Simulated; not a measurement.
## Structures of ZrSi: which is lowest?

Plane-wave DFT with scalar-relativistic PAW potentials, cutoff 420 eV, Γ-centred meshes chosen by cell and gap, Gaussian smearing with energies taken to zero width. Every cell was relaxed (cell and atoms) in a run of its own, within the symmetry of its start. Functional: PBE.

Relaxed structures (starts from databases or built by putting these elements on another compound's sites):
A. P4/mmm, 2 atoms in the computed cell, a = 3.016 Å, c = 3.910 Å; sites (symmetry × multiplicity) Zr 4/mmm × 1, Si 4/mmm × 1; start: built
B. Fm-3m, 2 atoms in the computed cell, a = 5.396 Å; sites (symmetry × multiplicity) Zr m-3m × 4, Si m-3m × 4; start: built
C. Cmcm, 4 atoms in the computed cell, a = 3.772 Å, b = 9.961 Å, c = 3.770 Å; sites (symmetry × multiplicity) Zr m2m × 4, Si m2m × 4; start: database

Rank them by energy. Could pressure change the order?

```tsv
structure	group	E − E(lowest) (meV/atom)	V (Å³/atom)	gap on mesh (eV)
C	Cmcm	0.0	17.71	0.00
B	Fm-3m	242	19.64	0.00
A	P4/mmm	422	17.78	0.00
```

C is lowest, 242 meV/atom under B. The lowest is also the densest of these, so pressure wouldn't bring one of the others in at first order. Other structures may lie lower than all of these, and vibrations aren't counted.

Cost: 3 timed runs behind this (PBE cell relaxation; inputs of 2 to 4 atoms) needed 46 s to 2 min of wall time each, on one thread of Intel Xeon Platinum 8488C (Sapphire Rapids). Launch command: `dft run input.yaml --threads 1 --pin off --max-ram 2560MiB --backend cpu --events-out ev --progress --plain --runs-dir out`. The hosts were shared, and the program was a development build.
